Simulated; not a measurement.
**What hybrid functionals make of ThNF**

```
CELL_PARAMETERS angstrom
2.00735 1.15894 6.83346
-2.00735 1.15894 6.83346
0.00000 -2.31789 6.83346
ATOMIC_POSITIONS crystal
F 0.13110 0.13110 0.13110
F 0.86890 0.86890 0.86890
N 0.62298 0.62298 0.62298
N 0.37702 0.37702 0.37702
Th 0.73802 0.73802 0.73802
Th 0.26198 0.26198 0.26198
```

All runs: unnamed code, plane waves and PAW, scalar-relativistic (no spin–orbit coupling), 4×4×4 k-mesh, Gaussian smearing of 0.05 eV, no spin polarisation. Semilocal reference PBE: gap 2.66 eV, pressure 0.0 GPa. The hybrids carry no U.

How do gap and pressure depend on the exact exchange?


| functional | gap | pressure (GPa) | cutoff (eV) | core-seconds |
| --- | --- | --- | --- | --- |
| HSE06-type hybrid with an exact-exchange fraction of 0.2 | 3.66 eV | -2.2 | 420 | 87 |
| HSE06 | 3.91 eV | -2.8 | 420 | 89 |
| PBE0-type hybrid with an exact-exchange fraction taken as 1/ε∞ | 4.17 eV | -2.1 | 420 | 220 |
| LC-wPBE | 8.98 eV | -3.5 | 420 | 130 |

In the PBE0 form, going from an exact-exchange fraction of 0.00 to 0.19 opens the gap by 1.51 eV, or 0.79 eV for each tenth. The dielectric-dependent PBE0 form takes the fraction 0.192 = 1/ε∞, that is ε∞ = 5.2. On shared hosts the hybrid runs at the reference's cutoff took roughly 19 to 48 times the core time of the semilocal one on the same mesh, with some more bands. Of 5 runs of this kind 1 is left out: 1 is in doubt (a state that may not be the lowest, a dispersion term untested past Rn, a pressure over 10 GPa or a known fault).

Caveats: core times come from shared hosts and scatter; functionals with much or all of the long-range exchange (Hartree–Fock, LC-wPBE, CAM-B3LYP) overshoot the gaps of most solids, bar the widest; gaps are read on a coarse mesh; its cell was relaxed in this study with PBE, without a dispersion term; stress loosely converged; the structure was taken from the Materials Project database, whose cells are computed, and wasn't matched to a measured crystal.

Hardware for the timed runs behind this: 8 threads of Arm Neoverse V1. The machines were shared, and the program was a development build.
